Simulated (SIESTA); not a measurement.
MoN2:

```
Mo N
1.0
     5.36471   -1.86900    0.00000
     5.36471    1.86900    0.00000
    -1.58576    0.00000    3.87321
Mo N
2 4
Direct
  0.61685 0.61685 0.30784
  0.38315 0.38315 0.69216
  0.58500 0.58500 0.84491
  0.41501 0.41501 0.15509
  0.83340 0.83340 0.55653
  0.16659 0.16659 0.44347
```

The cell comes from a database or a generator and needn't be the stable form of this composition.

| Item | Value |
| --- | --- |
| Program | SIESTA 5.4.2 |
| Task | single point |
| Functional | PBEsol |
| Potentials or basis | PseudoDojo 0.4 standard (PBEsol files) |
| Basis | DZP (energy shift 0.003 Ry; two zetas on semicore shells) |
| Grid cutoff | 800 Ry |
| Energy shift | 0.003 Ry |
| k mesh | 8 × 8 × 7 |
| Occupations | fermi-dirac, width 0.05 eV |
| Spin | no spin polarisation |

On this cell: pressure -2.6 GPa; largest force 0.254 eV/Å; band gap on the k mesh none (metal or under the smearing width).

The same run follows on a disturbed copy (atoms moved at random, drawn with an rms of 0.05 Å):

```xyz
6
Lattice="5.3647 -1.8690 0.0000 5.3647 1.8690 0.0000 -1.5858 0.0000 3.8732" Properties=species:S:1:pos:R:3 pbc="T T T"
Mo    6.1412    0.0043    1.2130
Mo    3.0095    0.0289    2.6728
N     4.9213    0.0361    3.2703
N     4.2029    0.0086    0.6530
N     8.0410    0.0141    2.1343
N     1.0882    0.0294    1.7845
```

Problem. What does the disturbed cell give?

Solution. The energy (extrapolated to zero smearing) moves by +10.0 meV/atom; pressure -4.4 GPa; largest force 0.824 eV/Å; band gap on the k mesh none (metal or under the smearing width).

Forces in eV/Å, atoms in the order of the input:
```
Mo  -0.496  0.062 -0.527
Mo  -0.042 -0.027  0.822
N    0.269 -0.058  0.354
N    0.183  0.041 -0.707
N    0.227  0.188  0.477
N   -0.143 -0.206 -0.419
```

Stress tensor (GPa, compression positive):
```
-1.73  0.20  2.11
 0.20 -3.47  0.34
 2.11  0.34 -7.91
```

Caveats: the basis of atomic orbitals isn't converged, which shifts pressures, moduli and gaps.

Of two timed runs behind this (PBEsol single point; inputs of 6 atoms), the shorter needed 3.8 min of wall time and the longer 4.1 min, on one thread of Arm Neoverse V2. Launch command of the longer: `siesta < MoN2.fdf > MoN2.out 2>&1`. The hosts were shared with other jobs.
